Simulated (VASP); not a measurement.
ScTe under changes of volume

One of the cells (25.271 Å³/atom); the others are scaled copies at fixed shape and fractional positions:

```
Te Sc
1.0
     4.14930    0.00000    0.00000
    -2.07465    3.59340    0.00000
     0.00000    0.00000    6.77960
Te Sc
2 2
Direct
  0.66667 0.33333 0.75000
  0.33333 0.66667 0.25000
  0.00000 0.00000 0.50000
  0.00000 0.00000 0.00000
```

* Program: VASP 6.6.1
* Functional: PBE
* Potentials or basis: VASP PAW PBE potentials, release 64 (Te, Sc_sv)
* Cutoff: 520 eV
* k mesh: 8 × 8 × 4
* Occupations: fermi-dirac, width 0.05 eV
* Spin: no spin polarisation

```tsv
volume (Å³/atom)	energy over the lowest point (meV/atom)	pressure (GPa)
23.289	61.82	8.4
23.785	38.84	6.4
24.280	21.71	4.7
25.271	?	?
25.767	0.00	0.3
26.262	1.09	-0.9
```

**Question.** What does the run at 25.271 Å³/atom give?

**Answer.** Energy over the lowest point 2.79 meV/atom; pressure 1.6 GPa.

Worked out: A Birch-Murnaghan fit of order 3 (a polynomial in V^(-2/3)) to the other rows has its minimum at 25.87 Å³/atom with B0 = V·E''(V) = 64 GPa and B' = 4.3 at fixed shape and positions, which overstates the stiffness. It gives 2.78 meV/atom at 25.271 Å³/atom, against the run's 2.79, and -dE/dV = 1.6 GPa, against 1.6.

Energies are extrapolated to zero smearing.

Time and hardware: 6 timed runs behind this (PBE equation of state; inputs of 4 atoms) took 48 to 56 s of wall time each (median 53 s), on one MPI rank of AMD EPYC 9R45 (Zen 5). Launch command: `mpirun -np 1 vasp_std > vasp.out`. The hosts were shared, so the times are rough.
